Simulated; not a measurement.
input.yaml for PtRh

```yaml
crystal:
  lattice:
    - [1.3304756571, 1.1007294037, 4.7436109337]
    - [-1.2582451729, 1.3370318543, 4.6797362824]
    - [0.2407591673, -1.4939835478, 4.5448725077]
  atoms:
    - { symbol: Rh, position: [0.5, 0.5, 0.5] }
    - { symbol: Pt, position: [0.0, 0.0, 0.0] }
basis:
  ecutwfc: 420
kpoints:
  mp_grid: { grid: [6, 6, 6] }
hamiltonian:
  xc: pbe
scf:
  occupations: { method: gaussian, width: 0.1 }
output:
  forces: true
  stress: true
  eigenvalues: true
```

Command:

```bash
dft run input.yaml --threads 1 --pin off --max-ram 1331MiB --backend cpu --events-out ev --progress --plain --runs-dir out
```

From the log (HF is the Harris–Foulkes energy, dr2 the density residual in eV):

```text
basis.fft_grid_basis auto: the FFT boxes are laid along the combinations [[1, -1, 0], [1, 0, -1], [0, 0, 1]] of the cell's own vectors, 2.600, 2.821 and 4.790 Å long. The dense box has 18×20×36 points. Along the cell's own vectors, as sized, it would have 36×36×36, 3.60 times as many …
Pseudopotential: Rh, paw, valence charge 17, recommended cutoff 420 eV (normal)
Pseudopotential: Pt, paw, valence charge 18, recommended cutoff 420 eV (normal)
Crystal: 2 atoms, lattice volume = 32.312 Å³
Basis set: ecut = 420 eV, 647 PW (Γ), FFT grids on a1−a2, a1−a3, a3, exchange–correlation on 36×40×72 points (8 copies of the dense FFT grid, shifted against one another)
Bands: 22, of which v1, the nominal top of the filled ones, is band 18 counted from 1 (17 counted from 0)
Symmetry: 2 space group operations
Space group: P-1 (ITA 2), of the structure as read, at distance tolerance 3.2e-5 Å
k-points: 112 of 216
Initial density: superposition of atomic densities, corrected by the library's trained network
SCF iter   1: HF=-18925.141067 eV  Δρ=1.15e-2  dr2=1.35e-2
SCF iter   2: HF=-18925.140654 eV  Δρ=5.43e-3  dr2=3.08e-3
SCF iter   3: HF=-18925.140110 eV  Δρ=8.55e-4  dr2=1.12e-4
SCF iter   4: HF=-18925.140105 eV  Δρ=2.26e-4  dr2=9.33e-6
SCF iter   5: HF=-18925.140102 eV  Δρ=6.69e-5  dr2=1.32e-6
SCF iter   6: F=-18925.140102 eV  HF=-18925.140102 eV  Δρ=1.80e-5  dr2=6.76e-8
SCF 1 converged in 6 iterations: F = -18925.140102 eV  dr2 = 6.76e-8
SCF converged after 6 iterations
Free energy (F): -18925.140102 eV
E sigma→0 (E₀):  -18925.128004 eV
Entropy (-TS):   -0.024195 eV (-12.098 meV/atom)
Fermi energy:    19.546495 eV
--- Forces (eV/Å), atoms counted from 1 ---
  atom   1  Rh     0.00000000     0.00000000     0.00000000
  atom   2  Pt     0.00000000     0.00000000     0.00000000
--- Stress (GPa, compression-positive) ---
       14.250673       6.019576     -11.511500
        6.019468     -18.327710      -6.375406
      -11.511573      -6.375447      -7.280269
  P = ⅓ Tr σ = -3.7858 GPa (-37.858 kbar)
```

These settings were drawn at random to show what each does; none of the numbers is a converged property of the crystal.

Run times: of two timed runs behind this (PBE single point; inputs of 2 atoms), the shorter took 1.6 s of wall time and the longer 5.7 s, on one thread of Intel Xeon Platinum 8259CL (Skylake/Cascade Lake), where recorded. Some hosts were shared, so the times are rough. The program was a development build.
